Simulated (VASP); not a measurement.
# InAs (P6_3mc) in VASP: further runs

One crystal, InAs, is run at these levels: PBE, LDA; tasks: single point, atomic charges.

Everything below comes from runs of VASP 6.6.1. Logs are shortened: lines on timing, memory, paths and dates and some standing lists are left out, and cuts for length are marked.

### 1 Starting point

Symmetry: P6_3mc, No. 186, hexagonal system. The conventional cell has a = 4.311 Å, b = 4.311 Å, c = 7.089 Å, α = 90.00°, β = 90.00°, γ = 120.00°. Around In (site symmetry 3m) lie 4 As at 2.64 to 2.65 Å. As (site symmetry 3m) is surrounded by 4 In at 2.64 to 2.65 Å.

Measurements of this composition are mostly on another form, of space group No. 216.

### 2 Single point, PBE

INCAR reads:

```
SYSTEM = InAs
ALGO = Normal
EDIFF = 1E-6
ENCUT = 520
GGA = PE
ISIF = 2
ISMEAR = 0
LASPH = .TRUE.
LCHARG = .TRUE.
LELF = .TRUE.
LREAL = .FALSE.
LVHAR = .TRUE.
LWAVE = .FALSE.
NELM = 60
PREC = Accurate
SIGMA = 0.019000000000000003
```

KPOINTS reads:

```
k-points
0
G
  7 7 4
  0 0 0
```

POSCAR reads:

```
InAs
1.0
    4.3113997005      0.0000000000      0.0000000000
   -2.1556998503      3.7337816665      0.0000000000
    0.0000000000      0.0000000000      7.0887855800
In As
2 2
Direct
    0.3333333333      0.6666666667      0.0005881400
    0.6666666667      0.3333333333      0.5005881400
    0.3333333333      0.6666666667      0.3749118600
    0.6666666667      0.3333333333      0.8749118600
```

Potentials or basis: VASP PAW PBE potentials, release 64 (In_d, As).

Launch:

```
$ cat potpaw_PBE.64/In_d/POTCAR potpaw_PBE.64/As/POTCAR > POTCAR
$ mpirun -np 1 vasp_std > vasp.out
```

OUTCAR:

```text
SYSTEM = InAs
   EDIFF = 1E-6
   ENCUT = 520
   GGA = PE
   ISIF = 2
   ISMEAR = 0
   LASPH = .TRUE.
   LREAL = .FALSE.
   NELM = 60
   PREC = Accurate

 ion  position               nearest neighbor table
   1  0.333  0.667  0.001-   4 2.64   4 2.64   4 2.64   3 2.65
   2  0.667  0.333  0.501-   3 2.64   3 2.64   3 2.64   4 2.65
   3  0.333  0.667  0.375-   2 2.64   2 2.64   2 2.64   1 2.65
   4  0.667  0.333  0.875-   1 2.64   1 2.64   1 2.64   2 2.65

  LATTYP: Found a hexagonal cell.
 ALAT       =     4.3113997005
 C/A-ratio  =     1.6441958697

  Lattice vectors:

 A1 = (   4.3113997005,   0.0000000000,   0.0000000000)
 A2 = (  -2.1556998503,   3.7337816665,   0.0000000000)
 A3 = (   0.0000000000,   0.0000000000,   7.0887855800)

Analysis of symmetry for initial positions (statically):
=====================================================================
 Subroutine PRICEL returns:
 Original cell was already a primitive cell.

 Routine SETGRP: Setting up the symmetry group for a
 hexagonal supercell.

 Subroutine GETGRP returns: Found 12 space group operations
 (whereof  6 operations were pure point group operations)
 out of a pool of 24 trial point group operations.

The static configuration has the point symmetry C_3v.
 The point group associated with its full space group is C_6v.

Analysis of symmetry for dynamics (positions and initial velocities):
=====================================================================
 Subroutine PRICEL returns:
 Original cell was already a primitive cell.

 Routine SETGRP: Setting up the symmetry group for a
 hexagonal supercell.

 Subroutine GETGRP returns: Found 12 space group operations
 (whereof  6 operations were pure point group operations)
 out of a pool of 24 trial point group operations.

The dynamic configuration has the point symmetry C_3v.
 The point group associated with its full space group is C_6v.

 Subroutine INISYM returns: Found 12 space group operations
 (whereof  6 operations are pure point group operations),
 and found     1 'primitive' translations

----------------------------------------------------------------------------------------

                                     Primitive cell

  volume of cell :     114.1140

  direct lattice vectors                    reciprocal lattice vectors
     4.311399700  0.000000000  0.000000000     0.231943236  0.133912490  0.000000000
    -2.155699850  3.733781667  0.000000000     0.000000000  0.267824980  0.000000000
     0.000000000  0.000000000  7.088785580     0.000000000  0.000000000  0.141067887

  length of vectors
     4.311399700  4.311399701  7.088785580     0.267824980  0.267824980  0.141067887

  position of ions in fractional coordinates (direct lattice)
     0.333333333  0.666666667  0.000588140
     0.666666667  0.333333333  0.500588140
     0.333333333  0.666666667  0.374911860
     0.666666667  0.333333333  0.874911860

  ion indices of the primitive-cell ions
   primitive index   ion index
                 1           1
                 2           2
                 3           3
                 4           4

----------------------------------------------------------------------------------------

 KPOINTS: k-points

Automatic generation of k-mesh.
 Grid dimensions read from file:
 generate k-points for:    7    7    4

 Generating k-lattice:

  Cartesian coordinates                     Fractional coordinates (reciprocal lattice)
     0.033134748  0.019130356  0.000000000     0.142857143 -0.000000000  0.000000000
     0.000000000  0.038260711  0.000000000     0.000000000  0.142857143  0.000000000
     0.000000000  0.000000000  0.035266972     0.000000000  0.000000000  0.250000000

  Length of vectors
     0.038260711  0.038260711  0.035266972

  Shift w.r.t. Gamma in fractional coordinates (k-lattice)
     0.000000000  0.000000000  0.000000000

 Subroutine IBZKPT returns following result:
 ===========================================

 Found     24 irreducible k-points:

 Following reciprocal coordinates:
            Coordinates               Weight
  0.000000  0.000000  0.000000      1.000000
  0.142857 -0.000000  0.000000      6.000000
  0.285714 -0.000000  0.000000      6.000000
  0.428571  0.000000  0.000000      6.000000
  0.142857  0.142857  0.000000      6.000000
  0.285714  0.142857  0.000000     12.000000
[... 16 lines left out ...]
  0.428571  0.142857  0.500000      6.000000
  0.285714  0.285714  0.500000      6.000000
   k-points           NKPTS =     24   k-points in BZ     NKDIM =     24   number of bands    NBANDS=     22
   number of dos      NEDOS =    301   number of ions     NIONS =      4
   total plane-waves  NPLWV =  55296
   dimension x,y,z NGX =    32 NGY =   32 NGZ =   54
   dimension x,y,z NGXF=    64 NGYF=   64 NGZF=  108
   ions per type =               2   2
   NGX,Y,Z   is equivalent  to a cutoff of  12.34, 12.34, 12.66 a.u.
   NGXF,Y,Z  is equivalent  to a cutoff of  24.68, 24.68, 25.33 a.u.
 SYSTEM =  InAs
   PREC   = accura    normal or accurate (medium, high low for compatibility)
   ISTART =      0    job   : 0-new  1-cont  2-samecut
   ICHARG =      2    charge: 1-file 2-atom 10-const
   ISPIN  =      1    spin polarized calculation?
   LNONCOLLINEAR =      F non collinear calculations
   LSORBIT =      F    spin-orbit coupling
   LASPH  =      T    aspherical Exc in radial PAW
   ENCUT  =  520.0 eV  38.22 Ry    6.18 a.u.   8.02  8.02 13.18*2*pi/ulx,y,z
   NELM   =     60;   NELMIN=  2; NELMDL= -5     # of ELM steps
   EDIFF  = 0.1E-05   stopping-criterion for ELM
   LREAL  =      F    real-space projection
   EDIFFG = 0.1E-04   stopping-criterion for IOM
   NSW    =      0    number of steps for IOM
   IBRION =     -1    ionic relax: 0-MD 1-quasi-New 2-CG
   NFREE  =      0    steps in history (QN), initial steepest desc. (CG)
   ISIF   =      2    stress and relaxation
   ISYM   =      2    0-nonsym 1-usesym 2-fastsym
   POTIM  = 0.5000    time-step for ionic-motion
   TEBEG  =    0.0;   TEEND  =   0.0 temperature during run
   PSTRESS=    0.0 pullay stress
   NELECT =      36.0000    total number of electrons
   NUPDOWN=      -1.0000    fix difference up-down
   EMIN   =  10.00;   EMAX   =-10.00  energy-range for DOS
   EFERMI =   0.00;   METHOD = LEGACY
   ISMEAR =     0;   SIGMA  =   0.02  broadening in eV -4-tet -1-fermi 0-gaus
   EFERMI_NEDOS =   21; number of points for ismear=-14 and -15
   IALGO  =     38    algorithm
   IMIX   =      4    mixing-type and parameters
     AMIX     =   0.40;   BMIX     =  1.00
     AMIX_MAG =   1.60;   BMIX_MAG =  1.00
  volume/ion in A,a.u.               =      28.53       192.52
  Fermi-wavevector in a.u.,A,eV,Ry     =   1.114455  2.106015 16.898580  1.242011
  Thomas-Fermi vector in A             =   2.251050
   LORBIT       =      0    0 simple, 1 ext, 2 COOP (PROOUT), +10 PAW based schemes
   GGA     = PE    functional components
   LHFCALC =     F    Hartree Fock is set to
   AEXX    =    0.0000 exact exchange contribution
   IVDW    =     0    specifies the selected vdW correction
   LEPSILON=     F    determine dielectric tensor
   LRPA    =     F    only Hartree local field effects (RPA)
 non-spin polarized calculation
 Gauss-broadening in eV      SIGMA  =   0.02
  energy-cutoff  :      520.00
  volume of cell :      114.11
 maximum number of plane-waves:      3091
   NGX = 17   NGY = 17   NGZ = 27

 number of electron      36.0000008 magnetization

 Free energy of the ion-electron system (eV)
  ---------------------------------------------------
  ext. energy  EPLUGINS =         0.00000000
  ---------------------------------------------------
  free energy    TOTEN  =       -15.37075920 eV

  energy without entropy =      -15.37064981  energy(sigma->0) =      -15.37070450

 E-fermi :   4.2454     XC(G=0):  -8.9481

 val. band max:        4.2454311123   @ k =   0.0000   0.0000   0.0000
 cond. band min:       4.2454311415   @ k =   0.0000   0.0000   0.0000
 fundamental gap:      0.0000000292
 Fermi energy:         4.2454311267

 k-point     1 :       0.0000    0.0000    0.0000
  band No.  band energies     occupation
      1     -10.2477      2.00000
      2     -10.1396      2.00000
      3     -10.1355      2.00000
      4     -10.1355      2.00000
      5     -10.1178      2.00000
      6     -10.1178      2.00000
[... 14 lines left out ...]
     21       7.9843      0.00000
     22       7.9843      0.00000

 k-point     2 :       0.1429   -0.0000    0.0000
  band No.  band energies     occupation
      1     -10.2581      2.00000
      2     -10.1590      2.00000
      3     -10.1328      2.00000
      4     -10.1288      2.00000
      5     -10.1092      2.00000
      6     -10.1091      2.00000
[... 14 lines left out ...]
     21       7.7368      0.00000
     22       8.3363      0.00000

 k-point     3 :       0.2857   -0.0000    0.0000
  band No.  band energies     occupation
      1     -10.2803      2.00000
      2     -10.2082      2.00000
      3     -10.1202      2.00000
      4     -10.1165      2.00000
      5     -10.0908      2.00000
      6     -10.0894      2.00000
[... 14 lines left out ...]
     21       8.1420      0.00000
     22       8.6342      0.00000

 k-point     4 :       0.4286    0.0000    0.0000
  band No.  band energies     occupation
      1     -10.2958      2.00000
      2     -10.2468      2.00000
      3     -10.1115      2.00000
      4     -10.1099      2.00000
      5     -10.0775      2.00000
      6     -10.0737      2.00000
[... 14 lines left out ...]
     21       7.8934      0.00000
     22       8.8650      0.00000

 k-point     5 :       0.1429    0.1429    0.0000
  band No.  band energies     occupation
      1     -10.2731      2.00000
      2     -10.1943      2.00000
      3     -10.1225      2.00000
      4     -10.1207      2.00000
      5     -10.0965      2.00000
      6     -10.0959      2.00000
[... 14 lines left out ...]
     21       7.6651      0.00000
     22       8.3508      0.00000

 k-point     6 :       0.2857    0.1429    0.0000
  band No.  band energies     occupation
      1     -10.2878      2.00000
      2     -10.2367      2.00000
      3     -10.1152      2.00000
      4     -10.1088      2.00000
      5     -10.0833      2.00000
      6     -10.0811      2.00000
[... 14 lines left out ...]
     21       7.7020      0.00000
     22       8.7944      0.00000

 k-point     7 :       0.4286    0.1429    0.0000
  band No.  band energies     occupation
      1     -10.2922      2.00000
      2     -10.2565      2.00000
      3     -10.1134      2.00000
      4     -10.1033      2.00000
      5     -10.0785      2.00000
      6     -10.0737      2.00000
[... 324 lines left out ...]
      6     -10.0922      2.00000
[... 14 lines left out ...]
     21       7.4597      0.00000
     22       7.4597      0.00000

 k-point    21 :       0.1429    0.1429    0.5000
  band No.  band energies     occupation
      1     -10.2346      2.00000
      2     -10.2346      2.00000
      3     -10.1128      2.00000
      4     -10.1128      2.00000
      5     -10.1046      2.00000
      6     -10.1046      2.00000
[... 14 lines left out ...]
     21       7.8138      0.00000
     22       7.8138      0.00000

 k-point    22 :       0.2857    0.1429    0.5000
  band No.  band energies     occupation
      1     -10.2613      2.00000
      2     -10.2613      2.00000
      3     -10.1020      2.00000
      4     -10.1020      2.00000
      5     -10.0942      2.00000
      6     -10.0942      2.00000
[... 14 lines left out ...]
     21       8.0369      0.00000
     22       8.0369      0.00000

 k-point    23 :       0.4286    0.1429    0.5000
  band No.  band energies     occupation
      1     -10.2727      2.00000
      2     -10.2727      2.00000
      3     -10.0965      2.00000
      4     -10.0965      2.00000
      5     -10.0921      2.00000
      6     -10.0921      2.00000
[... 14 lines left out ...]
     21       7.9162      0.00000
     22       7.9162      0.00000

 k-point    24 :       0.2857    0.2857    0.5000
  band No.  band energies     occupation
      1     -10.2708      2.00000
      2     -10.2708      2.00000
      3     -10.0965      2.00000
      4     -10.0965      2.00000
      5     -10.0916      2.00000
      6     -10.0916      2.00000
[... 14 lines left out ...]
     21       8.8220      0.00000
     22       8.8220      0.00000

------------------------ aborting loop because EDIFF is reached ----------------------------------------

  FORCE on cell =-STRESS in cart. coord.  units (eV):
  Direction    XX          YY          ZZ          XY          YZ          ZX
  --------------------------------------------------------------------------------------
  -------------------------------------------------------------------------------------
  Total        1.4523770      1.4523770      1.4027979     -0.0000000     -0.0000000     -0.0000000
  in kB       20.3915809     20.3915809     19.6954831     -0.0000000     -0.0000000     -0.0000000
  external PRESSURE =      20.1595483 kB  Pullay stress =       0.0000000 kB

 VOLUME and BASIS-vectors are now :
 -----------------------------------------------------------------------------
  energy-cutoff  :      520.00
  volume of cell :      114.11
      direct lattice vectors                 reciprocal lattice vectors
     4.311399700  0.000000000  0.000000000     0.231943236  0.133912490  0.000000000
    -2.155699850  3.733781667  0.000000000     0.000000000  0.267824980  0.000000000
     0.000000000  0.000000000  7.088785580     0.000000000  0.000000000  0.141067887

 POSITION                                       TOTAL-FORCE (eV/Angst)
 -----------------------------------------------------------------------------------
     -0.00000      2.48919      0.00417        -0.000000     -0.000000      0.010226
      2.15570      1.24459      3.54856         0.000000      0.000000      0.010226
     -0.00000      2.48919      2.65767         0.000000      0.000000     -0.010226
      2.15570      1.24459      6.20206         0.000000      0.000000     -0.010226
 -----------------------------------------------------------------------------------
    total drift:                               -0.000000      0.000000      0.000316

  FREE ENERGIE OF THE ION-ELECTRON SYSTEM (eV)
  ---------------------------------------------------
  free  energy   TOTEN  =       -15.3707591963 eV

  energy  without entropy=      -15.3706498126  energy(sigma->0) =      -15.37070450
```

Wall time 44 s (1 thread of Intel Xeon Platinum 8488C (Sapphire Rapids), shared host); peak memory 0.24 GiB.

What came out:

```
Free energy            : -15.3708 eV
Pressure               : 2.0 GPa
Largest force          : 0.010 eV/Å
Band gap on the k mesh : none (metal or under the smearing width)
```

Forces on the atoms (eV/Å):
```
In   0.000  0.000  0.010
In   0.000  0.000  0.010
As   0.000  0.000 -0.010
As   0.000  0.000 -0.010
```

Levels at points of the mesh, in eV from the Fermi level:
| k point | band 16 | band 17 | band 18 | band 19 | band 20 | band 21 |
| --- | --- | --- | --- | --- | --- | --- |
| (0.00, 0.00, 0.00) | -0.35 | -0.09 | 0.00 | 0.00 | 0.67 | 3.74 |
| (0.00, 0.00, 0.50) | -0.56 | -0.56 | -0.56 | 1.21 | 1.21 | 4.37 |

Caveat: this crystal is a semiconductor, whose small gap the functional closes, so the metal is an error of the method.

### 3 Single point, PBE

INCAR reads:

```
SYSTEM = InAs
ALGO     = Normal         ! electronic algorithm
EDIFF    = 1E-6           ! SCF threshold, eV
ENCUT    = 520            ! plane-wave cutoff, eV
GGA      = PE             ! functional
ISIF     = 2              ! what is computed and relaxed
ISMEAR   = 0              ! smearing method
LASPH    = .TRUE.         ! aspherical terms in the spheres
LCHARG   = .FALSE.        ! write CHGCAR
LREAL    = .FALSE.        ! projectors in reciprocal space
LWAVE    = .FALSE.        ! write WAVECAR
NELM     = 100            ! most SCF steps
PREC     = Accurate       ! precision mode
SIGMA    = 0.014          ! smearing width, eV
```

KPOINTS is that of step 2.

POSCAR is that of step 2.

Potentials or basis: VASP PAW PBE potentials, release 64 (In_d, As).

Launch:

```
$ cat potpaw_PBE.64/In_d/POTCAR potpaw_PBE.64/As/POTCAR > POTCAR
$ mpirun -np 1 vasp_std > vasp.out
```

Run time: 46 s. Hardware: 1 thread of AMD EPYC 7R13 (Zen 3), shared host; peak memory 0.21 GiB.

The run converged. Its results:

```yaml
Free_energy: -15.3707 eV
Pressure: 2.0 GPa
Largest_force: 0.010 eV/Å
Band_gap_on_the_k_mesh: none (metal or under the smearing width)
```

Forces in eV/Å, atoms in the order of the input:
```
In   0.000  0.000  0.010
In   0.000  0.000  0.010
As   0.000  0.000 -0.010
As   0.000  0.000 -0.010
```

Levels at points of the mesh, in eV from the Fermi level:
| k point | band 16 | band 17 | band 18 | band 19 | band 20 | band 21 |
| --- | --- | --- | --- | --- | --- | --- |
| (0.00, 0.00, 0.00) | -0.35 | -0.09 | 0.00 | 0.00 | 0.67 | 3.74 |
| (0.00, 0.00, 0.50) | -0.56 | -0.56 | -0.56 | 1.21 | 1.21 | 4.37 |

Caveat: this crystal is a semiconductor, whose small gap the functional closes, so the metal is an error of the method.

### 4 Single point, PBE

INCAR reads:

```
SYSTEM = InAs
  ALGO = Fast
  EDIFF = 1E-6
  ENCUT = 520
  GGA = PE
  ISIF = 2
  ISMEAR = 0
  LASPH = .TRUE.
  LCHARG = .TRUE.
  LELF = .TRUE.
  LREAL = .FALSE.
  LVHAR = .TRUE.
  LWAVE = .FALSE.
  NBANDS = 26
  NELM = 100
  PREC = Accurate
  SIGMA = 0.017
```

KPOINTS is that of step 3.

POSCAR is that of step 3.

Launch:

```
$ cat potpaw_PBE.64/In_d/POTCAR potpaw_PBE.64/As/POTCAR > POTCAR
$ mpirun -np 1 vasp_std > vasp.out
```

It took 1.9 min on 1 thread of AMD EPYC 7R13 (Zen 3), shared host; peak memory 0.22 GiB.

It converged, with:

```
Free energy            : -15.3707 eV
Pressure               : 2.0 GPa
Largest force          : 0.010 eV/Å
Band gap on the k mesh : none (metal or under the smearing width)
```

Forces in eV/Å, atoms in the order of the input:
```
In   0.000  0.000  0.010
In   0.000  0.000  0.010
As   0.000  0.000 -0.010
As   0.000  0.000 -0.010
```

Levels at points of the mesh, in eV from the Fermi level:
| k point | band 15 | band 16 | band 17 | band 18 | band 19 | band 20 | band 21 | band 22 |
| --- | --- | --- | --- | --- | --- | --- | --- | --- |
| (0.00, 0.00, 0.00) | -1.01 | -0.35 | -0.09 | 0.00 | 0.00 | 0.67 | 3.74 | 3.74 |
| (0.00, 0.00, 0.50) | -0.56 | -0.56 | -0.56 | -0.56 | 1.21 | 1.21 | 4.37 | 4.37 |

Caveat: this crystal is a semiconductor, whose small gap the functional closes, so the metal is an error of the method.

(Continued in part 2 of 2.)
